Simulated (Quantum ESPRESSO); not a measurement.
**MnRh under changes of volume**

One of the cells (14.103 Å³/atom); the others are scaled copies at fixed shape and fractional positions:

```xyz
2
Lattice="3.0440 0.0000 0.0000 0.0000 3.0440 0.0000 0.0000 0.0000 3.0440" Properties=species:S:1:pos:R:3 pbc="T T T"
Rh    1.5220    1.5220    1.5220
Mn    0.0000    0.0000    0.0000
```

```yaml
Program: Quantum ESPRESSO 7.5
Functional: PBEsol
Potentials_or_basis: GBRV 1.5 PBEsol
Cutoff: 612 eV
Density_cutoff: 4898 eV
k_mesh: 9 × 9 × 9
Occupations: fermi-dirac, width 0.05 eV
Spin: collinear spin, ferromagnetic start
Starting_moments: "[0.6, 4.0] μB"
```

```tsv
volume (Å³/atom)	energy over the lowest point (meV/atom)	pressure (GPa)	moment (μB per cell)
13.257	0.00	1.5	4.03
13.539	1.11	-2.9	4.05
13.821	?	?	?
14.103	23.88	-10.0	4.08
14.385	43.98	-13.0	4.09
14.667	69.11	-15.7	4.10
14.949	98.64	-18.0	4.10
```

Q: What does the run at 13.821 Å³/atom give?

A: Energy over the lowest point 9.40 meV/atom; pressure -6.7 GPa; moment 4.07 μB per cell.

Worked out: A Birch-Murnaghan fit of order 3 (a polynomial in V^(-2/3)) to the other rows has its minimum at 13.35 Å³/atom with B0 = V·E''(V) = 206 GPa and B' = 4.6. It gives 9.34 meV/atom at 13.821 Å³/atom, against the run's 9.40, and -dE/dV = -6.5 GPa, against -6.7. A parabola through the other rows of the moment, of slope 0.0541 μB per Å³/atom there, gives 4.07 μB, against the run's 4.07.

Energies are extrapolated to zero smearing.

Run times: 7 timed runs behind this (PBEsol single point; inputs of 2 atoms) took 15 to 18 s of wall time each (median 16 s), on 2 MPI ranks of Arm Neoverse V2. Launch command: `OMP_NUM_THREADS=1 mpirun -n 2 pw.x -nk 2 -in pw.in > pw.out`. The hosts were shared with other jobs, which can slow a run.
